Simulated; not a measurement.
## Cu: equation of state with PBEsol+D3(BJ)

The system is Cu.

```
CELL_PARAMETERS angstrom
0.00000 1.80750 1.80750
1.80750 0.00000 1.80750
1.80750 1.80750 0.00000
ATOMIC_POSITIONS crystal
Cu 0.00000 0.00000 0.00000
```

| Item | Value |
| --- | --- |
| Program | unnamed code |
| Task | equation of state |
| Functional | PBEsol |
| Dispersion | D3(BJ) |
| Potentials or basis | built-in PAW |
| Cutoff | 420 eV |
| Density cutoff | 1680 eV |
| k mesh | 13 × 13 × 13 |
| Occupations | fermi-dirac, width 0.05 eV |
| Spin | no spin polarisation |

* Equilibrium volume: 10.81 Å³/atom (rough: see the caveat)
* Bulk modulus: 194 GPa (rough)

Energy against volume, from the lowest point:
```tsv
volume (Å³/atom)	energy (meV/atom)
11.102	0.00
11.338	9.71
11.574	24.05
11.810	42.48
12.047	64.47
12.283	89.58
12.519	117.41
```

All runs of the series together: 3.9 s on 2 threads of Arm Neoverse V2 (shared host).

Caveat: the minimum lies near or beyond the end of the volumes run.
